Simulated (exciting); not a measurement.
Here is an exciting sodium calculation.

File input.xml:

```xml
<input>
  <title>NdSb</title>
  <structure speciespath="./" tshift="false">
    <crystal scale="1">
      <basevect>0.000000000000 5.988542088939 5.988542088939</basevect>
      <basevect>5.988542088939 0.000000000000 5.988542088939</basevect>
      <basevect>5.988542088939 5.988542088939 0.000000000000</basevect>
    </crystal>
    <species speciesfile="Nd.xml" rmt="2.3">
      <atom coord="0.000000000000 0.000000000000 0.000000000000" bfcmt="0 0 -8"/>
    </species>
    <species speciesfile="Sb.xml" rmt="2.3">
      <atom coord="0.500000000000 0.500000000000 0.500000000000" bfcmt="0 0 0"/>
    </species>
  </structure>
  <groundstate do="fromscratch" ngridk="7 7 7" rgkmax="9.5" gmaxvr="14" lmaxapw="10" lmaxmat="10" lmaxvr="8" xctype="GGA_PBE" stype="Gaussian" swidth="0.00040424" nempty="26" ValenceRelativity="iora*" epsengy="1e-05" epspot="1e-05" maxscl="90" tforce="true" outputlevel="high">
    <spin reducebf="0.5"/>
  </groundstate>
  <properties>
    <chargedensityplot>
      <plot3d>
        <box grid="23 23 23">
          <origin coord="0 0 0"/>
          <point coord="1 0 0"/>
          <point coord="0 1 0"/>
          <point coord="0 0 1"/>
        </box>
      </plot3d>
    </chargedensityplot>
    <elfplot>
      <plot3d>
        <box grid="23 23 23">
          <origin coord="0 0 0"/>
          <point coord="1 0 0"/>
          <point coord="0 1 0"/>
          <point coord="0 0 1"/>
        </box>
      </plot3d>
    </elfplot>
    <exccplot>
      <plot3d>
        <box grid="23 23 23">
          <origin coord="0 0 0"/>
          <point coord="1 0 0"/>
          <point coord="0 1 0"/>
          <point coord="0 0 1"/>
        </box>
      </plot3d>
    </exccplot>
  </properties>
</input>
```

Potentials or basis: all-electron LAPW+lo, shipped species files, valence relativity iora*.

Command:

```sh
$ OMP_NUM_THREADS=1 exciting_smp
```

Q: What does it give for the band gap on the k mesh?

A: None (metal or under the smearing width).

Q: What does it give for the net moment?

A: 3.03 μB per cell.

Q: Predict the site moments.

A: Nd +3.06; Sb -0.08 μB.

Caveat: the magnetic or orbital state may not be the lowest; spin-orbit coupling is left out, which moves the levels of the heavy elements; without U or exact exchange the f levels are misplaced, which can close gaps and shift moments and volumes. The state reached can hang on the start; a lower one may exist.

Cost: the PBE single point behind this (2 atoms in its input) needed 5.5 min on one thread of Arm Neoverse V2. The host was shared, so the time is rough.
